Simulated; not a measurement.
Computed with DFT PBE, scalar-relativistic, plane waves, PAW. All cells share a 420 eV cutoff and Γ-centred k meshes spaced at most about 0.3 Å⁻¹ (2π included). No spin polarisation.

Temperature and zero-point effects are left out.

Task: Which of these relaxed structures of Zn2SnO4 is the lowest in energy?
A.

```
CELL_PARAMETERS angstrom
-3.04291 3.15720 4.40014
3.04291 -3.15720 4.40014
3.04291 3.15720 -4.40014
ATOMIC_POSITIONS crystal
Zn 0.89191 0.14191 0.75000
Zn 0.10809 0.85809 0.25000
Zn 0.50000 0.50000 0.50000
Zn 0.50000 0.00000 0.00000
Sn 0.00000 0.50000 0.50000
Sn 0.50000 0.50000 0.00000
O 0.25166 0.73440 0.51726
O 0.71713 0.73440 0.98274
O 0.25059 0.26708 0.51649
O 0.25059 0.73410 0.98351
O 0.74941 0.26590 0.01649
O 0.74941 0.73292 0.48351
O 0.28287 0.26560 0.01726
O 0.74834 0.26560 0.48274
```

B.

```
CELL_PARAMETERS angstrom
0.00000 4.37800 4.37800
4.37800 0.00000 4.37800
4.37800 4.37800 0.00000
ATOMIC_POSITIONS crystal
Zn 0.12500 0.12500 0.12500
Zn 0.62500 0.12500 0.12500
Zn 0.12500 0.12500 0.62500
Zn 0.12500 0.62500 0.12500
Sn 0.50000 0.50000 0.50000
Sn 0.75000 0.75000 0.75000
O 0.36806 0.89581 0.36806
O 0.89581 0.36806 0.36806
O 0.36806 0.36806 0.89581
O 0.36806 0.36806 0.36806
O 0.88194 0.88194 0.35419
O 0.35419 0.88194 0.88194
O 0.88194 0.35419 0.88194
O 0.88194 0.88194 0.88194
```

C.

```
CELL_PARAMETERS angstrom
2.89481 -4.50598 0.00000
2.89481 4.50598 0.00000
0.00000 0.00000 3.27138
ATOMIC_POSITIONS crystal
Zn 0.66364 0.33636 0.50000
Zn 0.33636 0.66364 0.50000
Sn 0.00000 0.00000 0.00000
O 0.77552 0.22448 0.00000
O 0.24690 0.24690 0.50000
O 0.75310 0.75310 0.50000
O 0.22448 0.77552 0.00000
```

D.

```
CELL_PARAMETERS angstrom
3.06975 -4.44906 0.00000
3.06975 4.44906 0.00000
0.00000 0.00000 3.14204
ATOMIC_POSITIONS crystal
Zn 0.50000 0.00000 0.50000
Zn 0.00000 0.50000 0.50000
Sn 0.00000 0.00000 0.00000
O 0.77423 0.77423 0.50000
O 0.22577 0.22577 0.50000
O 0.76634 0.23366 0.00000
O 0.23366 0.76634 0.00000
```

Result: A. The next of these, C, lies 28 meV/atom higher. Forms: A Imma; C Cmmm; B spinel type, Fd-3m; D Cmmm. Counting O atoms around Sn and Zn (those within 1.25 times the shortest such distance or 1.15 times the sum of covalent radii, 1.27 where that leaves under three; a slash parts the counts of unlike sites): A has Zn 4/6, Sn 6; C has Zn 4, Sn 6; B has Zn 6, Sn 4; D has Zn 6, Sn 6. Origin: A, reached from a Materials Project cell, among other starts; B, invented, matching a Materials Project cell; C and D, invented.

Cells relaxed within their symmetry can be saddle points. Some candidate types were left out of the draw beforehand, so a known form may be missing.
